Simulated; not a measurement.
# Ta₂C: how the free axis answers a strain

Ta₂C, P-3m1, a = 3.095 Å, c = 4.921 Å. The structure is a COD entry; whether it is the stable form wasn't checked. The program: PBEsol, PAW, 420 eV, Γ-centred 18×18×10 mesh on 3 atoms, Gaussian smearing 0.10 eV; no spin polarisation. Series: biaxial strain in the a-b plane, c and atoms relaxed; x is the strain in per cent. y is the change of c in per cent of 4.921 Å.

```
x (%) y (%)
 -3.0      ?
 -2.0   1.18
 -1.0   0.59
  0.0   0.00
  1.0  -0.55
  2.0  -1.11
  3.0  -1.66
```

Q: Fit y = c1 x + c2 x² to the other rows, say what c1 measures, and predict the missing y.

A: Least squares on the rows shown. y = −0.5740 x + 0.007637 x². With no stress along c, c1 = −2C13/C33 = -0.574. At x = -3.0 the fit asked for gives 1.79 %. The run gave 1.78 %, so the fit is 0.01 % too high, within twice the rms miss on the fitted rows (0.009 %).

Spin–orbit coupling is left out, which can shift energies with elements as heavy as these.

Cost: 7 runs of about 8.2 core-minutes in all, on Arm Neoverse V1 (shared hosts).